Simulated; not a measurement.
**Band structure of MgPd**

```
CELL_PARAMETERS angstrom
3.16000 0.00000 0.00000
0.00000 3.16000 0.00000
0.00000 0.00000 3.16000
ATOMIC_POSITIONS crystal
Mg 0.00000 0.00000 0.00000
Pd 0.50000 0.50000 0.50000
```

Atoms are numbered in the order listed.

The cell is COD entry 1538006, as deposited and not checked against the literature; nothing was relaxed.

Spin polarisation is left out, and whether a magnetic state lies lower isn't shown here.

Level of theory: DFT, PBEsol, all-electron LAPW, scalar-relativistic.

Numerical set-up: a Γ-centred 12×12×12 k mesh, Fermi–Dirac smearing of 0.03 eV, basis error target 1 meV/atom, no spin polarisation.

Points in fractions of the reciprocal vectors of this cell: Γ (0, 0, 0), X (0, 0.5, 0), M (0.5, 0.5, 0), R (0.5, 0.5, 0.5). The path joins them by straight lines in the order Γ–X–M–Γ–R–X–R–M; legs that retrace an earlier one aren't tabulated. Energies are in eV from the Fermi level.

Problem. Metal or insulator at this level of theory?

Solution. No gap opens: metallic or semimetallic.

Problem. Tabulate bands 12 to 16, counted from the lowest band of the run, along the path.

Solution. 
| k (1/Å) | point | band 12 | band 13 | band 14 | band 15 | band 16 |
| --- | --- | --- | --- | --- | --- | --- |
| 0.00 | Γ | -2.03 | -2.03 | -2.03 | 7.04 | 7.04 |
| 0.14 |  | -2.07 | -2.07 | -2.02 | 6.29 | 7.16 |
| 0.28 |  | -2.19 | -2.19 | -2.01 | 4.89 | 7.50 |
| 0.43 |  | -2.35 | -2.35 | -1.99 | 3.44 | 8.02 |
| 0.57 |  | -2.52 | -2.52 | -1.97 | 2.07 | 8.67 |
| 0.71 |  | -2.66 | -2.66 | -1.95 | 0.89 | 8.78 |
| 0.85 |  | -2.76 | -2.76 | -1.93 | 0.05 | 8.59 |
| 0.99 | X | -2.79 | -2.79 | -1.93 | -0.27 | 8.52 |
| 1.14 |  | -2.79 | -2.57 | -1.97 | -0.27 | 8.42 |
| 1.28 |  | -2.77 | -2.15 | -2.08 | -0.26 | 8.06 |
| 1.42 |  | -2.75 | -2.24 | -1.67 | -0.25 | 6.89 |
| 1.56 |  | -2.72 | -2.40 | -1.18 | -0.23 | 5.43 |
| 1.70 |  | -2.55 | -2.25 | -0.72 | -0.23 | 4.10 |
| 1.85 |  | -2.64 | -1.63 | -0.38 | -0.23 | 3.08 |
| 1.99 | M | -2.67 | -1.32 | -0.24 | -0.24 | 2.65 |
| 2.19 |  | -2.64 | -1.77 | -1.01 | 0.32 | 3.26 |
| 2.39 |  | -2.56 | -2.43 | -2.13 | 1.30 | 3.89 |
| 2.59 |  | -2.72 | -2.47 | -2.43 | 2.42 | 4.30 |
| 2.79 |  | -2.68 | -2.33 | -2.28 | 3.65 | 4.83 |
| 2.99 |  | -2.36 | -2.18 | -2.15 | 4.96 | 5.60 |
| 3.19 |  | -2.11 | -2.07 | -2.06 | 6.27 | 6.52 |
| 3.39 | Γ | -2.03 | -2.03 | -2.03 | 7.04 | 7.04 |
| 3.64 |  | -2.12 | -2.10 | -2.10 | 6.37 | 6.37 |
| 3.89 |  | -2.35 | -2.34 | -2.34 | 5.35 | 5.35 |
| 4.13 |  | -2.66 | -2.66 | -2.52 | 4.57 | 4.57 |
| 4.38 |  | -2.59 | -2.59 | -2.06 | 4.08 | 4.08 |
| 4.62 |  | -2.04 | -2.04 | -0.42 | 3.76 | 3.76 |
| 4.87 |  | -1.51 | -1.51 | 1.85 | 3.53 | 3.53 |
| 5.12 | R | -1.28 | -1.28 | 3.43 | 3.43 | 3.43 |
| 5.32 |  | -1.50 | -1.37 | 2.53 | 2.91 | 3.82 |
| 5.52 |  | -2.01 | -1.69 | 1.19 | 1.80 | 4.80 |
| 5.72 |  | -2.56 | -2.27 | 0.33 | 0.60 | 6.10 |
| 5.92 |  | -3.03 | -2.52 | -0.52 | -0.06 | 7.53 |
| 6.12 |  | -3.09 | -2.25 | -1.51 | -0.21 | 7.99 |
| 6.32 |  | -2.87 | -2.33 | -2.01 | -0.26 | 8.35 |
| 6.52 | X | -2.79 | -2.79 | -1.93 | -0.27 | 8.52 |
| 7.93 | R | -1.28 | -1.28 | 3.43 | 3.43 | 3.43 |
| 8.07 |  | -1.44 | -1.28 | 3.16 | 3.16 | 3.33 |
| 8.21 |  | -1.85 | -1.29 | 2.55 | 2.55 | 3.13 |
| 8.35 |  | -2.38 | -1.30 | 1.82 | 1.82 | 2.94 |
| 8.50 |  | -2.91 | -1.31 | 1.10 | 1.10 | 2.81 |
| 8.64 |  | -3.12 | -1.32 | 0.45 | 0.45 | 2.72 |
| 8.78 |  | -2.81 | -1.32 | -0.04 | -0.04 | 2.67 |
| 8.92 | M | -2.67 | -1.32 | -0.24 | -0.24 | 2.65 |

The run behind this (2 atoms in its input) took 13 s of wall time on one thread of Arm Neoverse V2, with a peak memory of 0.35 GiB. Launch command: `dft run input.yaml --threads 1 --pin off --max-ram 3072MiB --backend cpu --events-out ev --progress --plain --runs-dir out`. The host was shared with other jobs. The program was a development build.
